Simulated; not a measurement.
# K₂Sn₂O₃: 41K NMR of the central transition

Cell: a Materials Project structure (computed, not necessarily an observed phase).

Space group I2_13 (No. 199); a = 8.3569 Å.

```csv
site,Wyckoff,site symmetry,x,y,z
K,8a,.3.,0.2403,0.7597,0.2597
Sn,8a,.3.,0.0043,0.0043,0.0043
O,12b,2..,0.7500,0.4820,0.5000
```

One atom of each set is listed; the run and its k-mesh use a cell of 14 atoms with edges of 7.24, 7.24, 7.24 Å.

All values are calculated (DFT, PBE, plane waves and PAW, scalar-relativistic, 420 eV cutoff, Γ-centred 4×4×4 k-points, Fermi–Dirac smearing 0.02 eV), not measured.

41K has I = 3/2 and Q = 73.40 mb (Pyykkö 2018); at 11.7 T its Larmor frequency is ν₀ = 12.8 MHz. Only the quadrupole interaction is simulated: positions count from each site's isotropic chemical shift, and J coupling is left out, as are shift anisotropy and dipolar coupling, which fast spinning averages.

Simulated pattern of one K site (fast magic-angle spinning, Gaussian broadening 0.08 kHz):

(offset (kHz), height): (-2.586, 0), (-2.525, 0), (-2.464, 3), (-2.403, 5), (-2.343, 5), (-2.282, 5), (-2.221, 5), (-2.160, 5), (-2.100, 5), (-2.039, 5), (-1.978, 5), (-1.917, 5), (-1.857, 5), (-1.796, 6), (-1.735, 6), (-1.675, 6), (-1.614, 15), (-1.553, 65), (-1.492, 73), (-1.432, 51), (-1.371, 43), (-1.310, 38), (-1.249, 36), (-1.189, 34), (-1.128, 34), (-1.067, 33), (-1.007, 33), (-0.946, 33), (-0.885, 34), (-0.824, 35), (-0.764, 36), (-0.703, 38), (-0.642, 41), (-0.581, 45), (-0.521, 52), (-0.460, 67), (-0.399, 100), (-0.338, 67), (-0.278, 6), (-0.217, 0)

(1) Which |C_Q| and η does the pattern imply?

## Answers

(1) The pattern spans 2.13 kHz before broadening and its centre of gravity is at -0.992 kHz, which fixes P_Q; the places of the horns and steps fix η. That gives P_Q = 0.712 MHz, |C_Q| = 0.712 MHz and η = 0.00. The sign of C_Q can't be read from the pattern.

An axis of threefold or higher order runs through K, so V_zz lies along it and η is zero.

The largest force is 0.4 eV/Å, so the atoms aren't at the calculated equilibrium and relaxing them would move these values.

The run took 25 s of wall time (25 s of CPU time) and 0.52 GiB at its peak, on 1 thread of Arm Neoverse V2 (aarch64; 28 cores open to the job, memory cap 2.5 GiB, no GPU), a shared host with a load of 0.6 a core.
